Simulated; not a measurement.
A relaxation computed with an electronic-structure code, from input to last step.

```yaml
crystal:
  lattice:
    - [1.84536657, -2.39320053, 0.0]
    - [1.84536657, 2.39320053, 0.0]
    - [0.0, 0.0, 4.80422915]
  atoms:
    - { symbol: Nb, position: [0.75, 0.25, 0.26883888] }
    - { symbol: Nb, position: [0.25, 0.75, 0.73116112] }
    - { symbol: H, position: [0.25, 0.25, 0.0] }
    - { symbol: H, position: [0.75, 0.75, 0.0] }
basis:
  ecutwfc: 420
kpoints:
  mp_grid: { grid: [12, 12, 8] }
hamiltonian:
  xc: pbe
scf:
  occupations: { method: gaussian, width: 0.1 }
output:
  forces: true
  stress: true
  eigenvalues: true
relax:
  adjacent_minimum: "off"
  f_tol: 0.02
  max_steps: 70
  cell: { stress_tol: 0.1 }
```

```bash
dft run input.yaml --threads 2 --pin off --max-ram 5120MiB --backend cpu --events-out ev --progress --plain --runs-dir out
```

All numbers below come from an electronic-structure code, DFT PBE, scalar-relativistic, plane waves, PAW.

Of 5 frames 5 are shown, positions in Å and forces in eV/Å; the SCF threshold varies from step to step. Steps run on the plane waves of an earlier cell, with a Pulay correction in the pressure. The basis is chosen afresh for the last frame, the zero of the energies, and can be on the way; energy and pressure step there, also at an unchanged geometry. The mark taken_back stands on steps that the optimiser undid.

```xyz
4
Lattice="1.8454 -2.3932 0.0000 1.8454 2.3932 0.0000 0.0000 0.0000 4.8042" Properties=species:S:1:pos:R:3:forces:R:3 pbc="T T T" step=1 free_energy_over_end_meV_per_atom=0.73 pressure_GPa=-1.53
Nb    1.8454   -1.1966    1.2916    0.0000    0.0000   -0.0710
Nb    1.8454    1.1966    3.5127    0.0000    0.0000    0.0710
H     0.9227    0.0000    0.0000    0.0000    0.0000    0.0000
H     2.7681    0.0000    0.0000    0.0000    0.0000    0.0000
4
Lattice="1.8066 -2.3853 0.0000 1.8066 2.3853 0.0000 0.0000 0.0000 4.7805" Properties=species:S:1:pos:R:3:forces:R:3 pbc="T T T" step=2 free_energy_over_end_meV_per_atom=2.04 pressure_GPa=3.60 taken_back
Nb    1.8066   -1.1927    1.2817    0.0000    0.0000   -0.0180
Nb    1.8066    1.1927    3.4988    0.0000    0.0000    0.0180
H     0.9033    0.0000    0.0000    0.0000    0.0000    0.0000
H     2.7099    0.0000    0.0000    0.0000    0.0000    0.0000
4
Lattice="1.8265 -2.3979 0.0000 1.8265 2.3979 0.0000 0.0000 0.0000 4.8011" Properties=species:S:1:pos:R:3:forces:R:3 pbc="T T T" step=3 free_energy_over_end_meV_per_atom=-0.06 pressure_GPa=-0.15
Nb    1.8265   -1.1989    1.2861    0.0000    0.0000    0.0090
Nb    1.8265    1.1989    3.5150    0.0000    0.0000   -0.0090
H     0.9132    0.0000    0.0000    0.0000    0.0000    0.0000
H     2.7397    0.0000    0.0000    0.0000    0.0000    0.0000
4
Lattice="1.8272 -2.3966 0.0000 1.8272 2.3966 0.0000 0.0000 0.0000 4.7974" Properties=species:S:1:pos:R:3:forces:R:3 pbc="T T T" step=4 free_energy_over_end_meV_per_atom=-0.08 pressure_GPa=0.04
Nb    1.8272   -1.1983    1.2857    0.0000    0.0000    0.0000
Nb    1.8272    1.1983    3.5118    0.0000    0.0000    0.0000
H     0.9136    0.0000    0.0000    0.0000    0.0000    0.0000
H     2.7408    0.0000    0.0000    0.0000    0.0000    0.0000
4
Lattice="1.8272 -2.3966 0.0000 1.8272 2.3966 0.0000 0.0000 0.0000 4.7974" Properties=species:S:1:pos:R:3:forces:R:3 pbc="T T T" step=5 free_energy_over_end_meV_per_atom=0.00 pressure_GPa=0.04
Nb    1.8272   -1.1983    1.2857    0.0000    0.0000    0.0000
Nb    1.8272    1.1983    3.5118    0.0000    0.0000    0.0000
H     0.9136    0.0000    0.0000    0.0000    0.0000    0.0000
H     2.7408    0.0000    0.0000    0.0000    0.0000    0.0000
```

It took 18 s on 2 threads of Arm Neoverse V2, on a shared host, peak memory 0.43 GiB.